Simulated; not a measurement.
How much do the gradients of TeH₆O₆ depend on the method?

Cell: a Materials Project structure (computed, not necessarily an observed phase).

```cif
data_TeH6O6
_symmetry_space_group_name_H-M 'Fmm2'
_symmetry_Int_Tables_number 42
_cell_length_a 7.7867
_cell_length_b 8.9067
_cell_length_c 7.4029
_cell_angle_alpha 90.000
_cell_angle_beta 90.000
_cell_angle_gamma 90.000
loop_
_atom_site_label
_atom_site_type_symbol
_atom_site_symmetry_multiplicity
_atom_site_Wyckoff_symbol
_atom_site_fract_x
_atom_site_fract_y
_atom_site_fract_z
Te Te 4 a 0.5000 0.5000 0.9759
H2 H 8 c 0.5000 0.2568 0.6154
H3 H 8 d 0.3165 0.5000 0.6037
H4 H 8 d 0.3907 0.5000 0.3422
O8 O 4 a 0.5000 0.5000 0.7269
O9 O 8 c 0.5000 0.2174 0.4911
O10 O 8 d 0.2521 0.5000 0.4861
O11 O 4 a 0.5000 0.5000 0.2618
```

One atom of each set is listed; the run and its k-mesh use a cell of 13 atoms with edges of 5.79, 5.37, 5.92 Å.

First run. The numbers come from a DFT calculation (PBE, plane waves and PAW, scalar-relativistic, 420 eV cutoff, Γ-centred 5×5×5 k-points, Fermi–Dirac smearing 0.02 eV).

```
site  V_zz (10²¹ V/m²)     η
  Te              7.24  0.62
  H2              3.75  0.10
  H3              2.87  0.14
  H4              1.93  0.32
  O8             14.21  0.23
  O9            -15.45  0.80
 O10            -14.82  0.67
 O11            -15.85  0.03
```

Second run. The same atoms and settings, except that the functional is r2SCAN and the cutoff is 500 eV.

Task: What does the second run give?

Result: 

```json
{"site": "Te", "V_zz": "7.80", "η": "0.54", "change of V_zz": "+0.56"}
{"site": "H2", "V_zz": "3.67", "η": "0.10", "change of V_zz": "-0.08"}
{"site": "H3", "V_zz": "2.77", "η": "0.15", "change of V_zz": "-0.10"}
{"site": "H4", "V_zz": "1.82", "η": "0.34", "change of V_zz": "-0.11"}
{"site": "O8", "V_zz": "14.36", "η": "0.22", "change of V_zz": "+0.15"}
{"site": "O9", "V_zz": "-15.76", "η": "0.80", "change of V_zz": "-0.31"}
{"site": "O10", "V_zz": "-15.09", "η": "0.66", "change of V_zz": "-0.27"}
{"site": "O11", "V_zz": "-16.28", "η": "0.03", "change of V_zz": "-0.43"}
```

The largest change of V_zz is on Te, from 7.24 to 7.80. In per cent, |V_zz| changes by +8 on Te, -6 to -2 on H, +1 to +3 on O (all sites that start above 0.5).

Without spin–orbit coupling the gradients at and beside Te can be off by some per cent, at some sites by more. The lattice is static: at room temperature water may turn and average the couplings of its hydrogen.
For the second run: At this cell the principal stresses reach 6 GPa in size with r2SCAN, which can matter for small gradients. The largest force is 0.6 eV/Å, so the atoms aren't at the calculated equilibrium and relaxing them would move these values.

Run times: of two timed runs behind this (inputs of 13 atoms), the shorter needed 27 s of wall time and the longer 51 s, on one thread of Arm Neoverse V1. Launch command: `dft run input.yaml --threads 1 --pin off --max-ram 2560MiB --backend cpu --events-out ev --progress --plain --runs-dir out`. The hosts were shared, and the program was a development build.
